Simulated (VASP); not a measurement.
## HCl: single point with LDA

HCl:

```xyz
2
Lattice="-2.0684 2.8742 2.1161 2.1824 -2.8742 2.2277 2.0684 2.8742 -2.1161" Properties=species:S:1:pos:R:3 pbc="T T T"
H     0.0783    0.0000    2.9821
Cl    0.1119    0.0000    4.2633
```

The cell comes from a database or a generator and needn't be the stable form of this composition.

The cell isn't the ideal one: strain +0.0525 x Voigt [0, 0, 0, 0, 1, 0], atoms carried along.

```yaml
Program: VASP 6.6.1
Task: single point
Functional: LDA
Potentials_or_basis: VASP PAW LDA potentials, release 64 (H, Cl)
Cutoff: 520 eV
k_mesh: 8 × 8 × 8
Occupations: gaussian, width 0.05 eV
Spin: no spin polarisation
```

- Pressure: -0.4 GPa
- Largest force: 0.359 eV/Å
- Band gap on the k mesh: 4.82 eV, direct

Forces in eV/Å, atoms in the order of the input:
```
H   -0.005  0.000 -0.359
Cl   0.005  0.000  0.359
```

Stress tensor (GPa, compression positive):
```
-0.83  0.00  0.01
 0.00 -1.12  0.00
 0.01  0.00  0.74
```

Levels at points of the mesh, in eV from the valence-band top:
```tsv
k point	band 1	band 2	band 3	band 4	band 5	band 6	band 7	band 8	band 9
(0.00, 0.00, 0.00)	-13.64	-3.70	-0.01	0.00	4.82	8.65	11.63	12.55	13.33
(0.50, 0.00, 0.00)	-13.48	-4.44	-0.45	-0.14	8.11	8.76	10.34	11.28	12.40
(0.00, 0.50, 0.00)	-13.46	-4.38	-0.60	-0.32	7.99	9.04	9.54	11.03	14.75
(0.50, 0.50, 0.00)	-13.51	-3.80	-1.12	-0.09	5.69	10.10	10.39	11.26	14.54
(0.50, 0.00, 0.50)	-13.44	-4.36	-0.65	-0.44	8.02	9.03	9.30	11.35	14.26
(0.50, 0.50, 0.50)	-13.45	-3.96	-1.01	-0.41	5.44	9.01	11.49	14.03	14.53
```

It took 47 s on 1 thread of Intel(R) Xeon(R) Platinum 8488C (Sapphire Rapids), with other jobs on the host, peak memory 0.2 GiB.

A k mesh can miss the band edges.
